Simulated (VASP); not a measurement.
A run of VASP 6.6.1:

File INCAR:

```
ADDGRID = F
ALGO = Normal
EDIFF = 1E-8
ENCUT = 900
ISIF = 2
ISMEAR = 0
LASPH = T
LCHARG = F
LREAL = F
LWAVE = F
NELM = 100
PREC = Accurate
SIGMA = 0.05
```

KPOINTS

```
k-points
0
Gamma
  7 7 5
```

POSCAR

```
SiO2
1.0
    4.9820000000      0.0000000000      0.0000000000
    0.0000000000      4.9820000000      0.0000000000
    0.0000000000      0.0000000000      6.9630000000
Si O
4 8
Direct
    0.7989700000      0.2010300000      0.7500000000
    0.7010300000      0.7010300000      0.5000000000
    0.2010300000      0.7989700000      0.2500000000
    0.2989700000      0.2989700000      0.0000000000
    0.1034700000      0.2398900000      0.8218700000
    0.2601100000      0.6034700000      0.0718700000
    0.8965300000      0.7601100000      0.3218700000
    0.7398900000      0.3965300000      0.5718700000
    0.6034700000      0.2601100000      0.9281300000
    0.7601100000      0.8965300000      0.6781300000
    0.3965300000      0.7398900000      0.4281300000
    0.2398900000      0.1034700000      0.1781300000
```

Potentials or basis: VASP PAW LDA potentials, release 64 (Si, O).

Launch:

```console
$ cat potpaw_LDA.64/Si/POTCAR potpaw_LDA.64/O/POTCAR > POTCAR
$ mpirun -np 1 vasp_std > vasp.out
```

Hardware: 1 thread of Intel(R) Xeon(R) Platinum 8488C (Sapphire Rapids) (shared host).

How long does it take, and how much memory?

It took 7.5 min on 1 thread of Intel(R) Xeon(R) Platinum 8488C (Sapphire Rapids), on a shared host, peak memory 0.54 GiB. Counts: scf iterations 16, k points 30.
